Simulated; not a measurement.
# NbN: what the smearing changes

The task here is to estimate one member of a computed series from the others.

Computed with an electronic-structure code (DFT, PBE, all-electron LAPW, scalar-relativistic, unless a step's input says otherwise).

### Starting point

It takes space group P-6m2 (No. 187, hexagonal). The conventional cell has a = 2.940 Å, b = 2.940 Å, c = 2.790 Å, α = 90.00°, β = 90.00°, γ = 120.00°. Nb (site symmetry -6m2) has 6 N at 2.20 Å as nearest neighbours. N (site symmetry -6m2) is surrounded by 6 Nb at 2.20 Å.

Coordinates:

```
CELL_PARAMETERS angstrom
2.94000 0.00000 0.00000
-1.47000 2.54611 0.00000
0.00000 0.00000 2.79000
ATOMIC_POSITIONS crystal
Nb 0.00000 0.00000 0.50000
N 0.66667 0.33333 0.00000
```

The cell comes from a crystallographic database entry that wasn't checked; take it as a given geometry, which may be far from equilibrium.

Atoms are numbered in the order of the input: Nb1, N2.

The first run:

input.yaml reads:

```yaml
crystal:
  lattice:
    - [2.9399979704, 0.0, 0.0]
    - [-1.4699989852, 2.5461129295, 0.0]
    - [0.0, 0.0, 2.79]
  atoms:
    - { symbol: Nb, position: [0.0, 0.0, 0.5] }
    - { symbol: "N", position: [0.6666666667, 0.3333333333, 0.0] }
kpoints:
  mp_grid: { grid: [16, 16, 15] }
scf:
  occupations: { method: gaussian, width: 0.05 }
hamiltonian:
  xc: pbe
  pseudopotentials: { kind: all_electron, lapw: { basis_error: 0.00025 } }
output:
  forces: true
  stress: true
  eigenvalues: true
```

Among the steps run: With Gaussian smearing of 0.05 eV; With Fermi–Dirac smearing of 0.01 eV; With Gaussian smearing of 0.2 eV; With Methfessel–Paxton smearing of 0.2 eV; With tetrahedron filling.

One of the session's tables, all rows but one given; the rest of the session is left out.

```
                            smearing  energy from the first row (meV/atom)
        Gaussian smearing of 0.05 eV                                  0.00
     Fermi–Dirac smearing of 0.01 eV                                  0.00
         Gaussian smearing of 0.2 eV                                 -0.03
Methfessel–Paxton smearing of 0.2 eV                                 -0.05
                 tetrahedron filling                                     ?
```

Q: Estimate the row for tetrahedron filling from the others.

**Answer.** energy from the first row (meV/atom): -0.01. In the column «energy from the first row (meV/atom)» it lies between Gaussian smearing of 0.2 eV (-0.03) and Gaussian smearing of 0.05 eV (0.00).

Energies are those extrapolated to zero smearing.

Limits of these values: Warnings in the runs' records: band table not solved further, tetrahedron derivatives may miss energy slope.

Run times: 5 timed runs behind this (inputs of 2 atoms) took 33 to 42 s of wall time each (median 39 s), on one thread (processor not recorded). The program was a development build.
